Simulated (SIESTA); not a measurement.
YN:

```
CELL_PARAMETERS angstrom
0.00000 2.43850 2.43850
2.43850 0.00000 2.43850
2.43850 2.43850 0.00000
ATOMIC_POSITIONS crystal
Y 0.00000 0.00000 0.00000
N 0.50000 0.50000 0.50000
```

| Item | Value |
| --- | --- |
| Program | SIESTA 5.4.2 |
| Task | single point |
| Functional | PBE |
| Potentials or basis | PseudoDojo 0.4 standard (PBE files) |
| Basis | DZP (energy shift 0.002 Ry; radii capped at 9.5 bohr) |
| Grid cutoff | 800 Ry |
| Energy shift | 0.002 Ry |
| k mesh | 9 × 9 × 9 |
| Occupations | fermi-dirac, width 0.05 eV |
| Spin | no spin polarisation |

On this cell: pressure 4.7 GPa; largest force zero by symmetry; band gap on the k mesh 0.11 eV, indirect (least direct gap 0.53 eV).

The same run follows on a disturbed copy (atoms moved at random, drawn with an rms of 0.05 Å):

```xyz
2
Lattice="0.0000 2.4385 2.4385 2.4385 0.0000 2.4385 2.4385 2.4385 0.0000" Properties=species:S:1:pos:R:3 pbc="T T T"
Y    -0.0001    0.0723   -0.0143
N     2.4711    2.4349    2.4272
```

What changes?

The energy moves by +3.9 meV/atom; pressure 4.9 GPa; largest force 0.224 eV/Å; band gap on the k mesh 0.22 eV, indirect (least direct gap 0.60 eV).

Forces in eV/Å, atoms in the order of the input:
```
Y    0.075 -0.211  0.008
N   -0.074  0.210 -0.007
```

Stress tensor (GPa, compression positive):
```
4.68 0.09 0.00
0.09 5.69 0.01
0.00 0.01 4.40
```

Caveats: semicore shells carry a single zeta, which can move pressures by several GPa and volumes by a few percent; an odd mesh through Γ misses points on the zone boundary, where band edges often lie; the basis of atomic orbitals isn't converged, which shifts pressures, moduli and gaps.

Of two timed runs behind this (PBE single point; inputs of 2 atoms), the shorter needed 81 s of wall time and the longer 83 s, on one thread of Arm Neoverse V1. Launch command: `siesta YN.fdf > YN.out 2>&1`. The hosts were shared, so the times are rough.
